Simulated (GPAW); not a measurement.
# Ge (P6_3/mmc) in GPAW: further runs

Runs on Ge. Level: PBEsol. Tasks: relaxation of cell and atoms.

Everything below comes from runs of GPAW 26.7.0. Logs are shortened: lines on timing, memory, paths and dates and some standing lists are left out, and cuts for length are marked. The log counts tension as positive stress, the text compression.

## (1) Starting point

Symmetry: P6_3/mmc, No. 194, hexagonal system. Conventional cell: a = 3.998 Å, b = 3.998 Å, c = 6.599 Å, α = 90.00°, β = 90.00°, γ = 120.00°. Around Ge (site symmetry 3m) lie 4 Ge at 2.45 to 2.47 Å.

This isn't the form of Ge at room conditions, which is diamond.

## (2) Relaxation of cell and atoms, PBEsol

File run.py:

```python
from ase import Atoms
from ase.filters import FrechetCellFilter
from ase.io import write
from ase.optimize import BFGS
from gpaw import GPAW, PW, setup_paths

setup_paths.insert(0, '.')

atoms = Atoms(['Ge', 'Ge', 'Ge', 'Ge'],
              cell=[[3.9975858431, 0.0, 0.0],
                    [-1.9987929216, 3.462010894, 0.0],
                    [0.0, 0.0, 6.59937795]],
              scaled_positions=[[0.3333333333, 0.6666666667, 0.93709875],
                                [0.6666666667, 0.3333333333, 0.43709875],
                                [0.3333333333, 0.6666666667, 0.56290125],
                                [0.6666666667, 0.3333333333, 0.06290125]],
              pbc=True)

calc = GPAW(mode=PW(600),
            xc='PBEsol',
            kpts={'size': (7, 7, 4), 'gamma': True},
            occupations={'name': 'fermi-dirac', 'width': 0.05},
            nbands=18,
            convergence={'density': 1e-05, 'forces': 0.0001},
            maxiter=150,
            txt='gpaw.txt')
atoms.calc = calc
opt = BFGS(FrechetCellFilter(atoms), trajectory='relax.traj', logfile='-')
done = opt.run(fmax=0.02, steps=60)
calc.write('gs.gpw')
write('result.traj', atoms)
print('Converged:', done)
print('Cell:', atoms.cell.cellpar().round(4))
print('Volume:', round(atoms.get_volume(), 4))
print(atoms.get_scaled_positions().round(5))
```

Potentials or basis: PAW data sets generated in the run's folder for this functional, pw.

The run is started by

```bash
$ gpaw-setup -f PBEsol Ge
$ OMP_NUM_THREADS=1 python run.py
```

gpaw.txt:

```text
__  _  _
 | _ |_)|_||  |
 |__||  | ||/\| - 26.7.0

Input parameters:
  mode=PW(ecut=600.0),
  convergence={'density': 1e-05, 'forces': 0.0001},
  kpts=MonkhorstPack(size=(7, 7, 4), gamma=True),
  maxiter=150,
  nbands=18,
  occupations=Occupations(name='fermi-dirac', width=0.05),
  xc=XC(name='PBEsol')

Diagonalizing LCAO Hamiltonian
Converting LCAO to pw mode

        Ge

        Ge
            Ge

            Ge

Atoms  # Å, Bohr magnetons
|   | symbol |         x |        y |        z |    initial magnetic moments |
|---|--------|-----------|----------|----------|-----------------------------|
| 0 |     Ge | -0.000000 | 2.308007 | 6.184269 | ( 0.0000,  0.0000,  0.0000) |
| 1 |     Ge |  1.998793 | 1.154004 | 2.884580 | ( 0.0000,  0.0000,  0.0000) |
| 2 |     Ge | -0.000000 | 2.308007 | 3.714798 | ( 0.0000,  0.0000,  0.0000) |
| 3 |     Ge |  1.998793 | 1.154004 | 0.415109 | ( 0.0000,  0.0000,  0.0000) |

Unit cell  # Å
| periodic |         x |        y |        z |  lengths |     angles |
|----------|-----------|----------|----------|----------|------------|
|      yes |  3.997586 | 0.000000 | 0.000000 | 3.997586 |  90.000000 |
|      yes | -1.998793 | 3.462011 | 0.000000 | 3.997586 |  90.000000 |
|      yes |  0.000000 | 0.000000 | 6.599378 | 6.599378 | 120.000000 |

Number of symmetries: 12
Symmetry operations  # r_c * U_cc + t_c -> r_c
|    | kind |            matrix            |
|----|------|------------------------------|
|  0 |  σ   |  1, 1, 0,  0,-1, 0,  0, 0, 1 |
|  1 |  S6  |  1, 1, 0, -1, 0, 0,  0, 0,-1 |
|  2 |  E   |  1, 0, 0,  0, 1, 0,  0, 0, 1 |
|  3 |  C2  |  1, 0, 0, -1,-1, 0,  0, 0,-1 |
|  4 |  C2  |  0, 1, 0,  1, 0, 0,  0, 0,-1 |
|  5 |  C3  |  0, 1, 0, -1,-1, 0,  0, 0, 1 |
|  6 |  S6  |  0,-1, 0,  1, 1, 0,  0, 0,-1 |
|  7 |  σ   |  0,-1, 0, -1, 0, 0,  0, 0, 1 |
|  8 |  σ   | -1, 0, 0,  1, 1, 0,  0, 0, 1 |
|  9 |  i   | -1, 0, 0,  0,-1, 0,  0, 0,-1 |
| 10 |  C3  | -1,-1, 0,  1, 0, 0,  0, 0, 1 |
| 11 |  C2  | -1,-1, 0,  0, 1, 0,  0, 0,-1 |
[... 192 lines left out ...]
            Ge

Atoms  # Å, Bohr magnetons
|   | symbol |         x |        y |        z |    initial magnetic moments |
|---|--------|-----------|----------|----------|-----------------------------|
| 0 |     Ge | -0.000000 | 2.308514 | 6.184035 | ( 0.0000,  0.0000,  0.0000) |
| 1 |     Ge |  1.999232 | 1.154257 | 2.884427 | ( 0.0000,  0.0000,  0.0000) |
| 2 |     Ge | -0.000000 | 2.308514 | 3.714788 | ( 0.0000,  0.0000,  0.0000) |
| 3 |     Ge |  1.999232 | 1.154257 | 0.415181 | ( 0.0000,  0.0000,  0.0000) |

Unit cell  # Å
| periodic |         x |        y |        z |  lengths |     angles |
|----------|-----------|----------|----------|----------|------------|
|      yes |  3.998464 | 0.000000 | 0.000000 | 3.998464 |  90.000000 |
|      yes | -1.999232 | 3.462771 | 0.000000 | 3.998464 |  90.000000 |
|      yes |  0.000000 | 0.000000 | 6.599215 | 6.599215 | 120.000000 |

Number of symmetries: 12
Symmetry operations  # r_c * U_cc + t_c -> r_c
|    | kind |            matrix            |
|----|------|------------------------------|
|  0 |  σ   |  1, 1, 0,  0,-1, 0,  0, 0, 1 |
|  1 |  S6  |  1, 1, 0, -1, 0, 0,  0, 0,-1 |
|  2 |  E   |  1, 0, 0,  0, 1, 0,  0, 0, 1 |
|  3 |  C2  |  1, 0, 0, -1,-1, 0,  0, 0,-1 |
|  4 |  C2  |  0, 1, 0,  1, 0, 0,  0, 0,-1 |
|  5 |  C3  |  0, 1, 0, -1,-1, 0,  0, 0, 1 |
|  6 |  S6  |  0,-1, 0,  1, 1, 0,  0, 0,-1 |
|  7 |  σ   |  0,-1, 0, -1, 0, 0,  0, 0, 1 |
|  8 |  σ   | -1, 0, 0,  1, 1, 0,  0, 0, 1 |
|  9 |  i   | -1, 0, 0,  0,-1, 0,  0, 0,-1 |
| 10 |  C3  | -1,-1, 0,  1, 0, 0,  0, 0, 1 |
| 11 |  C2  | -1,-1, 0,  0, 1, 0,  0, 0,-1 |
[... 101 lines left out ...]
convergence criteria:
- Maximum integral of absolute [dens]ity change: 1e-05 electrons / valence electron
- Maximum change in the atomic [forces] across last 2 cycles: 0.0001 eV/Ang OR
Maximum error relative to the maximum force is below inf
- Maximum [total energy] change in last 3 cyles: 0.0005 eV / valence electron
- Maximum integral of absolute [eigenst]ate change: 4e-08 eV^2 / valence electron
maximum number of iterations: 150

SCF iterations
|iter     | |      energy | eigst |  dens |force |
|---------|-|-------------|-------|-------|------|
|iter:   1| |  -19.625012 | -5.14 |       |      |
|iter:   2| |  -19.625010 | -7.73c| -3.26 |      |
|iter:   3| |  -19.624994c| -6.56 | -3.29 |      |
|iter:   4| |  -19.624994c| -7.72c| -4.05 |      |
|iter:   5| |  -19.624994c| -8.21c| -4.62 |      |
|iter:   6| |  -19.624994c| -8.70c| -5.55c|      |
|iter:   7| |  -19.624994c| -9.31c| -6.21c|-4.49c|

Converged in 7 steps
Energy contributions relative to reference atoms: (reference = -228223.039753)

Energy contributions:
  Kinetic:          47.156864
  Coulomb:         -42.391406
  Zero:             -0.004686
  External:          0.000000
  Xc:              -24.384994
  Entropy:          -0.001543
  Spinorbit:         0.000000
  ----------------------------
  Free energy:     -19.625765
  Extrapolated:    -19.624994
[... 55 lines left out ...]
            Ge

Atoms  # Å, Bohr magnetons
|   | symbol |         x |        y |        z |    initial magnetic moments |
|---|--------|-----------|----------|----------|-----------------------------|
| 0 |     Ge | -0.000000 | 2.312660 | 6.182613 | ( 0.0000,  0.0000,  0.0000) |
| 1 |     Ge |  2.002822 | 1.156330 | 2.883656 | ( 0.0000,  0.0000,  0.0000) |
| 2 |     Ge | -0.000000 | 2.312660 | 3.714258 | ( 0.0000,  0.0000,  0.0000) |
| 3 |     Ge |  2.002822 | 1.156330 | 0.415301 | ( 0.0000,  0.0000,  0.0000) |

Unit cell  # Å
| periodic |         x |        y |         z |  lengths |     angles |
|----------|-----------|----------|-----------|----------|------------|
|      yes |  4.005645 | 0.000000 | -0.000000 | 4.005645 |  90.000000 |
|      yes | -2.002822 | 3.468990 | -0.000000 | 4.005645 |  90.000000 |
|      yes |  0.000000 | 0.000000 |  6.597914 | 6.597914 | 120.000000 |

Number of symmetries: 12
Symmetry operations  # r_c * U_cc + t_c -> r_c
|    | kind |            matrix            |
|----|------|------------------------------|
|  0 |  σ   |  1, 1, 0,  0,-1, 0,  0, 0, 1 |
|  1 |  S6  |  1, 1, 0, -1, 0, 0,  0, 0,-1 |
|  2 |  E   |  1, 0, 0,  0, 1, 0,  0, 0, 1 |
|  3 |  C2  |  1, 0, 0, -1,-1, 0,  0, 0,-1 |
|  4 |  C2  |  0, 1, 0,  1, 0, 0,  0, 0,-1 |
|  5 |  C3  |  0, 1, 0, -1,-1, 0,  0, 0, 1 |
|  6 |  S6  |  0,-1, 0,  1, 1, 0,  0, 0,-1 |
|  7 |  σ   |  0,-1, 0, -1, 0, 0,  0, 0, 1 |
|  8 |  σ   | -1, 0, 0,  1, 1, 0,  0, 0, 1 |
|  9 |  i   | -1, 0, 0,  0,-1, 0,  0, 0,-1 |
| 10 |  C3  | -1,-1, 0,  1, 0, 0,  0, 0, 1 |
| 11 |  C2  | -1,-1, 0,  0, 1, 0,  0, 0,-1 |
[... 146 lines left out ...]
|          4 |         4.278 |     2.000 |
|          5 |         5.606 |     1.907 |
[... 8 lines left out ...]
|         14 |        10.301 |     0.000 |
|         15 |        11.723 |     0.000 |
|        ... |               |           |
|         17 |        13.033 |     0.000 |

Gap: 0.071 eV
Transition (v -> c):
  (s=0, k=0, n=7, [0.00, 0.00, 0.00]) -> (s=0, k=1, n=8, [0.00, 0.00, 0.25])
Direct/indirect transitions are different
Direct gap: 0.146 eV
Transition at: (s=0, k=0, n=7, [0.00, 0.00, 0.00])

Stress tensor  # eV/Ang^3
|         x |         y |        z |
|-----------|-----------|----------|
| -0.000201 | -0.000000 | 0.000000 |
| -0.000000 | -0.000201 | 0.000000 |
|  0.000000 |  0.000000 | 0.000159 |

Forces  # eV/Ang
|        x |        y |        z |
|----------|----------|----------|
| -0.00000 |  0.00000 |  0.02408 |  # Ge   0
|  0.00000 | -0.00000 |  0.02408 |  # Ge   1
| -0.00000 |  0.00000 | -0.02408 |  # Ge   2
|  0.00000 | -0.00000 | -0.02408 |  # Ge   3

Interpolating wave functions to new cell

        Ge

        Ge
            Ge

            Ge

Atoms  # Å, Bohr magnetons
|   | symbol |         x |        y |        z |    initial magnetic moments |
|---|--------|-----------|----------|----------|-----------------------------|
| 0 |     Ge | -0.000000 | 2.313130 | 6.182720 | ( 0.0000,  0.0000,  0.0000) |
| 1 |     Ge |  2.003230 | 1.156565 | 2.883877 | ( 0.0000,  0.0000,  0.0000) |
| 2 |     Ge | -0.000000 | 2.313130 | 3.713809 | ( 0.0000,  0.0000,  0.0000) |
| 3 |     Ge |  2.003230 | 1.156565 | 0.414966 | ( 0.0000,  0.0000,  0.0000) |

Unit cell  # Å
| periodic |         x |        y |         z |  lengths |     angles |
|----------|-----------|----------|-----------|----------|------------|
|      yes |  4.006460 | 0.000000 | -0.000000 | 4.006460 |  90.000000 |
|      yes | -2.003230 | 3.469696 | -0.000000 | 4.006460 |  90.000000 |
|      yes |  0.000000 | 0.000000 |  6.597686 | 6.597686 | 120.000000 |

Number of symmetries: 12
Symmetry operations  # r_c * U_cc + t_c -> r_c
|    | kind |            matrix            |
|----|------|------------------------------|
|  0 |  σ   |  1, 1, 0,  0,-1, 0,  0, 0, 1 |
|  1 |  S6  |  1, 1, 0, -1, 0, 0,  0, 0,-1 |
|  2 |  E   |  1, 0, 0,  0, 1, 0,  0, 0, 1 |
|  3 |  C2  |  1, 0, 0, -1,-1, 0,  0, 0,-1 |
|  4 |  C2  |  0, 1, 0,  1, 0, 0,  0, 0,-1 |
|  5 |  C3  |  0, 1, 0, -1,-1, 0,  0, 0, 1 |
|  6 |  S6  |  0,-1, 0,  1, 1, 0,  0, 0,-1 |
|  7 |  σ   |  0,-1, 0, -1, 0, 0,  0, 0, 1 |
|  8 |  σ   | -1, 0, 0,  1, 1, 0,  0, 0, 1 |
|  9 |  i   | -1, 0, 0,  0,-1, 0,  0, 0,-1 |
| 10 |  C3  | -1,-1, 0,  1, 0, 0,  0, 0, 1 |
| 11 |  C2  | -1,-1, 0,  0, 1, 0,  0, 0,-1 |
[... 167 lines left out ...]
Stress tensor  # eV/Ang^3
|         x |         y |         z |
|-----------|-----------|-----------|
| -0.000034 | -0.000000 | -0.000000 |
| -0.000000 | -0.000034 |  0.000000 |
| -0.000000 |  0.000000 |  0.000287 |

Forces  # eV/Ang
|        x |        y |        z |
|----------|----------|----------|
| -0.00000 |  0.00000 |  0.01941 |  # Ge   0
|  0.00000 | -0.00000 |  0.01941 |  # Ge   1
| -0.00000 |  0.00000 | -0.01941 |  # Ge   2
|  0.00000 | -0.00000 | -0.01941 |  # Ge   3

# Writing to gs.gpw (mode='')
```

It took 86 s on 1 thread of Arm Neoverse V1, shared host; peak memory 0.23 GiB.

Results:

| Quantity | Value |
| --- | --- |
| Free energy | -19.6263 eV |
| Relaxed volume | 22.93 Å³/atom |
| Relaxed cell | a = 4.006 Å, b = 4.006 Å, c = 6.598 Å, α = 90.00°, β = 90.00°, γ = 120.00° |
| Space group after relaxing (to 0.05 Å) | P6_3/mmc (No. 194) |
| Energy gained by relaxing | 0.2 meV/atom |
| Ionic steps | 4 |
| Pressure after relaxing | 0.0 GPa |
| Largest force after relaxing | 0.019 eV/Å |
| Band gap on the k mesh | 0.07 eV, indirect (least direct gap 0.15 eV) |

Forces on the atoms (eV/Å):
```
Ge   0.000  0.000  0.019
Ge   0.000  0.000  0.019
Ge   0.000  0.000 -0.019
Ge   0.000  0.000 -0.019
```

Step by step:
| step | energy change (eV) | largest force (eV/Å) | pressure (GPa) | volume (Å³) |
| --- | --- | --- | --- | --- |
| 1 | 0.0000 | 0.0057 | 0.27 | 91.33 |
| 2 | -0.0001 | 0.0013 | 0.24 | 91.37 |
| 3 | -0.0006 | 0.0241 | 0.01 | 91.68 |
| 4 | -0.0006 | 0.0194 | -0.01 | 91.72 |

Final structure:
```yaml
crystal:
  lattice:
    - [4.00646, 0.00000, 0.00000]
    - [-2.00323, 3.46970, 0.00000]
    - [0.00000, 0.00000, 6.59769]
  atoms:
    - { symbol: Ge, position: [0.33333, 0.66667, 0.93710] }
    - { symbol: Ge, position: [0.66667, 0.33333, 0.43710] }
    - { symbol: Ge, position: [0.33333, 0.66667, 0.56290] }
    - { symbol: Ge, position: [0.66667, 0.33333, 0.06290] }
```

Levels at points of the mesh, in eV from the valence-band top:
```csv
k point,band 6,band 7,band 8,band 9,band 10,band 11
"(0.00, 0.00, 0.00)",-0.13,-0.13,0.00,0.15,0.15,2.25
"(0.00, 0.00, 0.50)",-0.84,-0.84,-0.84,0.65,0.65,3.36
```

Caveat: the real-space grid changes only in steps as the cell moves; an odd mesh through Γ misses points on the zone boundary, where band edges often lie.

## (3) Relaxation of cell and atoms, PBEsol, target pressure 2 GPa, at which the enthalpy is minimised

run.py, as its differences from that of step 2:

```diff
@@ -4,2 +4,3 @@
 from ase.optimize import BFGS
+from ase.units import GPa
 from gpaw import GPAW, PW, setup_paths
@@ -27,3 +28,3 @@
 atoms.calc = calc
-opt = BFGS(FrechetCellFilter(atoms), trajectory='relax.traj', logfile='-')
+opt = BFGS(FrechetCellFilter(atoms, scalar_pressure=2 * GPa), trajectory='relax.traj', logfile='-')
 done = opt.run(fmax=0.02, steps=60)
```

Potentials or basis: PAW data sets generated in the run's folder for this functional, pw.

The run is started by

```bash
$ gpaw-setup -f PBEsol Ge
$ OMP_NUM_THREADS=1 python run.py
```

Run time: 97 s. Hardware: 1 thread of Arm Neoverse V1, shared host; peak memory 0.22 GiB.

It converged, with:

- Free energy: -19.6106 eV
- Relaxed volume: 22.29 Å³/atom
- Relaxed cell: a = 3.969 Å, b = 3.969 Å, c = 6.537 Å, α = 90.00°, β = 90.00°, γ = 120.00°
- Space group after relaxing (to 0.05 Å): P6_3/mmc (No. 194)
- Energy change on relaxing (the enthalpy is what falls): +3.8 meV/atom
- Ionic steps: 4
- Pressure after relaxing: 2.0 GPa
- Largest force after relaxing: 0.015 eV/Å
- Band gap on the k mesh: none (metal or under the smearing width)

Forces on the atoms (eV/Å):
```
Ge   0.000  0.000  0.015
Ge   0.000  0.000  0.015
Ge   0.000  0.000 -0.015
Ge   0.000  0.000 -0.015
```

Stress tensor (GPa, compression positive):
```
2.04 0.00 0.00
0.00 2.04 0.00
0.00 0.00 1.92
```

Step by step:
| step | energy change (eV) | largest force (eV/Å) | pressure (GPa) | volume (Å³) |
| --- | --- | --- | --- | --- |
| 1 | 0.0000 | 0.0057 | 0.27 | 91.33 |
| 2 | 0.0005 | 0.0016 | 0.45 | 91.09 |
| 3 | 0.0165 | 0.0235 | 2.10 | 89.06 |
| 4 | 0.0150 | 0.0152 | 2.00 | 89.17 |

Final structure:
```
CELL_PARAMETERS angstrom
3.96877 0.00000 0.00000
-1.98439 3.43706 0.00000
0.00000 0.00000 6.53667
ATOMIC_POSITIONS crystal
Ge 0.33333 0.66667 0.93710
Ge 0.66667 0.33333 0.43710
Ge 0.33333 0.66667 0.56290
Ge 0.66667 0.33333 0.06290
```

Levels at points of the mesh, in eV from the Fermi level:
```csv
k point,band 5,band 6,band 7,band 8,band 9,band 10,band 11,band 12
"(0.00, 0.00, 0.00)",-1.61,-0.24,-0.16,0.06,0.06,0.17,2.15,2.15
"(0.00, 0.00, 0.50)",-0.96,-0.96,-0.96,-0.96,0.65,0.65,3.29,3.29
```

Caveat: the real-space grid changes only in steps as the cell moves.

## (4) Relaxation of cell and atoms, PBEsol, target pressure 5 GPa, at which the enthalpy is minimised

run.py, as its differences from that of step 3:

```diff
@@ -28,3 +28,3 @@
 atoms.calc = calc
-opt = BFGS(FrechetCellFilter(atoms, scalar_pressure=2 * GPa), trajectory='relax.traj', logfile='-')
+opt = BFGS(FrechetCellFilter(atoms, scalar_pressure=5 * GPa), trajectory='relax.traj', logfile='-')
 done = opt.run(fmax=0.02, steps=60)
```

The run is started by

```bash
$ gpaw-setup -f PBEsol Ge
$ OMP_NUM_THREADS=1 python run.py
```

Wall time 1.7 min (1 thread of Arm Neoverse V1, shared host); peak memory 0.22 GiB.

Results (log left out):

```
Free energy                                            : -19.5449 eV
Relaxed volume                                         : 21.53 Å³/atom
Relaxed cell                                           : a = 3.923 Å, b = 3.923 Å, c = 6.462 Å, α = 90.00°, β = 90.00°, γ = 120.00°
Space group after relaxing (to 0.05 Å)                 : P6_3/mmc (No. 194)
Energy change on relaxing (the enthalpy is what falls) : +20.2 meV/atom
Ionic steps                                            : 4
Pressure after relaxing                                : 5.0 GPa
Largest force after relaxing                           : 0.006 eV/Å
Band gap on the k mesh                                 : none (metal or under the smearing width)
```

Forces on the atoms (eV/Å):
```
Ge   0.000  0.000  0.006
Ge   0.000  0.000  0.006
Ge   0.000  0.000 -0.006
Ge   0.000  0.000 -0.006
```

The path:
```tsv
step	energy change (eV)	largest force (eV/Å)	pressure (GPa)	volume (Å³)
1	0.0000	0.0057	0.27	91.33
2	0.0022	0.0019	0.76	90.68
3	0.1000	0.0106	5.59	85.54
4	0.0807	0.0058	4.96	86.13
```

Final structure:
```yaml
crystal:
  lattice:
    - [3.92290, 0.00000, 0.00000]
    - [-1.96145, 3.39733, 0.00000]
    - [0.00000, 0.00000, 6.46245]
  atoms:
    - { symbol: Ge, position: [0.33333, 0.66667, 0.93707] }
    - { symbol: Ge, position: [0.66667, 0.33333, 0.43707] }
    - { symbol: Ge, position: [0.33333, 0.66667, 0.56293] }
    - { symbol: Ge, position: [0.66667, 0.33333, 0.06293] }
```

Levels at points of the mesh, in eV from the Fermi level:
```csv
k point,band 5,band 6,band 7,band 8,band 9,band 10,band 11,band 12
"(0.00, 0.00, 0.00)",-1.72,-0.30,-0.11,0.02,0.02,0.45,2.10,2.10
"(0.00, 0.00, 0.50)",-1.05,-1.05,-1.05,-1.05,0.72,0.72,3.26,3.26
```

Caveat: the real-space grid changes only in steps as the cell moves.

## (5) Relaxation of cell and atoms, PBEsol, target pressure 10 GPa, at which the enthalpy is minimised

run.py, as its differences from that of step 4:

```diff
@@ -28,3 +28,3 @@
 atoms.calc = calc
-opt = BFGS(FrechetCellFilter(atoms, scalar_pressure=5 * GPa), trajectory='relax.traj', logfile='-')
+opt = BFGS(FrechetCellFilter(atoms, scalar_pressure=10 * GPa), trajectory='relax.traj', logfile='-')
 done = opt.run(fmax=0.02, steps=60)
```

The run is started by

```bash
$ gpaw-setup -f PBEsol Ge
$ OMP_NUM_THREADS=1 python run.py
```

It took 2 min on 1 thread of Arm Neoverse V1, shared host; peak memory 0.22 GiB.

It converged, with:

* Free energy: -19.3543 eV
* Relaxed volume: 20.50 Å³/atom
* Relaxed cell: a = 3.859 Å, b = 3.859 Å, c = 6.359 Å, α = 90.00°, β = 90.00°, γ = 120.00°
* Space group after relaxing (to 0.05 Å): P6_3/mmc (No. 194)
* Energy change on relaxing (the enthalpy is what falls): +67.9 meV/atom
* Ionic steps: 5
* Pressure after relaxing: 10.0 GPa
* Largest force after relaxing: 0.006 eV/Å
* Band gap on the k mesh: none (metal or under the smearing width)

Forces in eV/Å, atoms in the order of the input:
```
Ge   0.000  0.000 -0.006
Ge   0.000  0.000 -0.006
Ge   0.000  0.000  0.006
Ge   0.000  0.000  0.006
```

Stress tensor (GPa, compression positive):
```
 9.94  0.00  0.00
 0.00  9.94  0.00
 0.00  0.00 10.11
```

The path:
```csv
step,energy change (eV),largest force (eV/Å),pressure (GPa),volume (Å³)
1,0.0000,0.0057,0.27,91.33
2,0.0067,0.0027,1.31,89.99
3,0.3634,0.0121,11.93,80.66
4,0.2629,0.0078,9.80,82.14
5,0.2715,0.0063,9.99,82.00
```

Final structure:
```
Ge
1.0
     3.85882    0.00000    0.00000
    -1.92941    3.34184    0.00000
     0.00000    0.00000    6.35875
Ge
4
Direct
  0.33333 0.66667 0.93701
  0.66667 0.33333 0.43701
  0.33333 0.66667 0.56299
  0.66667 0.33333 0.06299
```

Levels at points of the mesh, in eV from the Fermi level:
```tsv
k point	band 6	band 7	band 8	band 9	band 10	band 11
(0.00, 0.00, 0.00)	-0.36	-0.01	-0.01	-0.01	0.88	2.04
(0.00, 0.00, 0.50)	-1.15	-1.15	-1.15	0.84	0.84	3.25
```

Caveat: the real-space grid changes only in steps as the cell moves.

(Continued in part 2 of 2.)
